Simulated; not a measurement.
Relaxation of Mo7Ru

Level of theory: DFT PBEsol, scalar-relativistic, plane waves, PAW. Settings: 420 eV cutoff, 8×12×12 k-mesh, Gaussian smearing of 0.10 eV, no spin polarisation.

What was changed: 7 of 8 Ru sites taken by Mo, cell and atoms relaxed.

Command:

```bash
dft run input.yaml --threads 1 --pin off --max-ram 2560MiB --backend cpu --events-out ev --progress --plain --runs-dir out
```

Input:

```yaml
crystal:
  lattice:
    - [0.0, 0.0, -4.765881838]
    - [5.4500939188, 0.0, 0.0]
    - [-2.7250469594, -4.7199197867, 0.0]
  atoms:
    - { symbol: Mo, position: [0.75, 0.8333333333, 0.1666666667] }
    - { symbol: Mo, position: [0.75, 0.3333333333, 0.1666666667] }
    - { symbol: Mo, position: [0.75, 0.8333333333, 0.6666666667] }
    - { symbol: Mo, position: [0.75, 0.3333333333, 0.6666666667] }
    - { symbol: Mo, position: [0.25, 0.1666666667, 0.3333333333] }
    - { symbol: Ru, position: [0.25, 0.6666666667, 0.3333333333] }
    - { symbol: Mo, position: [0.25, 0.1666666667, 0.8333333333] }
    - { symbol: Mo, position: [0.25, 0.6666666667, 0.8333333333] }
basis:
  ecutwfc: 420
kpoints:
  mp_grid: { grid: [8, 12, 12] }
hamiltonian:
  xc: pbesol
scf:
  occupations: { method: gaussian, width: 0.1 }
output:
  forces: true
  stress: true
  eigenvalues: true
relax:
  adjacent_minimum: "off"
  f_tol: 0.015
  max_steps: 60
  cell: { stress_tol: 0.15 }
```

F is the free energy. Steps run on the plane waves of an earlier cell, but the last one, and at times one on the way, on a freshly chosen basis, so a repeated geometry can differ a little in energy.

Steps:

| step | F − F(1) (eV) | largest force component (eV/Å) | V (Å³/atom) | P (GPa) |
| --- | --- | --- | --- | --- |
| 1 | 0.0000 | 0.355 | 15.325 | -0.68 |
| 2 | -0.0333 | 0.238 | 15.059 | 3.17 |
| 3 | -0.0490 | 0.064 | 15.312 | -1.29 |
| 4 | -0.0520 | 0.009 | 15.242 | -0.04 |
| 5 | -0.0519 | 0.009 | 15.242 | -0.04 |

Relaxed structure:

```cif
data_structure
_symmetry_space_group_name_H-M 'P 1'
_symmetry_Int_Tables_number 1
_cell_length_a 4.6618
_cell_length_b 5.4957
_cell_length_c 5.4957
_cell_angle_alpha 120.000
_cell_angle_beta 90.000
_cell_angle_gamma 90.000
_cell_volume 121.93
loop_
_atom_site_label
_atom_site_type_symbol
_atom_site_fract_x
_atom_site_fract_y
_atom_site_fract_z
_atom_site_occupancy
Mo1 Mo 0.75000 0.83150 0.16850 1
Mo2 Mo 0.75000 0.33701 0.16850 1
Mo3 Mo 0.75000 0.83150 0.66299 1
Mo4 Mo 0.75000 0.33333 0.66667 1
Mo5 Mo 0.25000 0.16614 0.33229 1
Ru1 Ru 0.25000 0.66667 0.33333 1
Mo6 Mo 0.25000 0.16614 0.83386 1
Mo7 Mo 0.25000 0.66771 0.83386 1
```

It takes space group P-6m2 (No. 187, hexagonal). The conventional cell has a = 5.496 Å, b = 5.496 Å, c = 4.662 Å, α = 90.00°, β = 90.00°, γ = 120.00°. Mo (site symmetry mm2) has 10 Mo at 2.72 to 2.82 Å and 2 Ru at 2.81 Å as nearest neighbours. Mo (site symmetry -6m2) is surrounded by 12 Mo at 2.75 to 2.82 Å. Mo (site symmetry mm2) is surrounded by 10 Mo at 2.74 to 2.82 Å and 2 Ru at 2.75 Å. Around Ru (site symmetry -6m2) lie 12 Mo at 2.75 to 2.81 Å.

The run converged. The run took 5.2 min on 1 thread of Intel(R) Xeon(R) Platinum 8488C (Sapphire Rapids), on a shared host, peak memory 0.87 GiB.